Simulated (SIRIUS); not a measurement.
SnS under changes of volume

One of the cells (34.810 Å³/atom); the others are scaled copies at fixed shape and fractional positions:

```
Sn S
1.0
     0.00000    3.26514    3.26514
     3.26514    0.00000    3.26514
     3.26514    3.26514    0.00000
Sn S
1 1
Direct
  0.00000 0.00000 0.00000
  0.25000 0.25000 0.25000
```

Measurements of this composition are mostly on another form, of space group No. 62.

```yaml
Program: SIRIUS 7.12.0
Functional: PBEsol
Potentials_or_basis: all-electron FP-LAPW
Cutoff: 158 eV
Basis: apw+lo standard
k_mesh: 7 × 7 × 7
Occupations: fermi-dirac, width 0.05 eV
Spin: no spin polarisation
```

```tsv
volume (Å³/atom)	energy over the lowest point (meV/atom)	gap on the mesh (eV)
32.722	0.00	0.12
33.418	0.17	0.19
34.114	3.40	0.26
34.810	9.43	0.32
35.506	18.56	0.38
36.203	30.17	0.43
36.899	?	?
```

Question: What does the run at 36.899 Å³/atom give?

Answer: Energy over the lowest point 43.74 meV/atom; gap on the mesh 0.48 eV.

Worked out: A Birch-Murnaghan fit of order 3 (a polynomial in V^(-2/3)) to the other rows has its minimum at 33.03 Å³/atom with B0 = V·E''(V) = 34 GPa (rough, since the energies scatter). It gives 44.46 meV/atom at 36.899 Å³/atom, against the run's 43.74. A straight line through the other rows of the gap, of slope 3.08 eV per unit of ln V, extrapolates to 0.50 eV, against the run's 0.48.

Energies are extrapolated to zero smearing.

Caveats: spin-orbit coupling is left out, which moves the levels of the heavy elements; an odd mesh through Γ misses points on the zone boundary, where band edges often lie.

Timing: 7 timed runs behind this (PBEsol equation of state; inputs of 2 atoms) took 48 to 52 s of wall time each (median 50 s), on one thread of Arm Neoverse V2. The hosts were shared with other jobs, which can slow a run.
